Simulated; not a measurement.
VCo (Pm-3m); total moment held at 0.37 μB.

```xyz
2
Lattice="2.8904 0.0000 0.0000 0.0000 2.8904 0.0000 0.0000 0.0000 2.8904" Properties=species:S:1:pos:R:3 pbc="T T T"
V     0.0000    0.0000    0.0000
Co    1.4452    1.4452    1.4452
```

The source of the geometry is a structure from the Materials Project; atoms and cell stay fixed.

Settings: PBE, 13×13×13 k mesh, Fermi–Dirac smearing of 0.08 eV. PAW means the program on its default frozen-core files. Site moments are integrated in spheres about the atoms. Start moments (μB): V1 0.125, Co2 0.245.

The self-consistent cycle went as follows.

```tsv
iteration	Harris–Foulkes energy less the last (meV)	density residual (eV)	M (μB)	∫|m| (μB)
1	-1269.021	1.4e+01	0.3700	0.3700
2	-1274.002	3.2e+01	0.3700	0.3719
3	-309.607	3.9e+00	0.3700	0.3701
4	-96.349	2.7e+00	0.3700	0.3754
5	5.689	1.4e-02	0.3700	0.3742
6	0.397	7.7e-02	0.3700	0.3784
7	0.658	2.1e-02	0.3700	0.3848
8	1.251	3.0e-03	0.3700	0.3883
9	0.129	1.9e-02	0.3700	0.3987
10	0.962	1.1e-05	0.3700	0.3966
11	-0.876	3.1e-02	0.3700	0.4275
12	0.481	1.8e-03	0.3700	0.4545
13	0.575	3.2e-03	0.3700	0.6207
14	0.027	6.2e-05	0.3700	0.5002
15	-0.005	1.7e-04	0.3700	0.4804
16	0.000	2.9e-07	0.3700	0.4778
17	0.000	5.5e-08	0.3700	0.4801
18	0.000	5.6e-08	0.3700	0.4806
```

Site moments (μB): V1 -0.02, Co2 0.42. Cell moment 0.37 μB.

The runs typed with the search for lower states off end where their start leads. None of this fixes the real material's magnetic order: only patterns that fit the cell were computed, at zero temperature, with a functional that can overstate moments.

Time and hardware: the run behind this (2 atoms in its input) needed 8.1 s of wall time on one thread of Arm Neoverse V2, with a peak memory of 0.35 GiB. Command: `dft run input.yaml --threads 1 --pin off --max-ram 3072MiB --backend cpu --events-out ev --progress --plain --runs-dir out`. The host was shared with other jobs. The program was a development build.
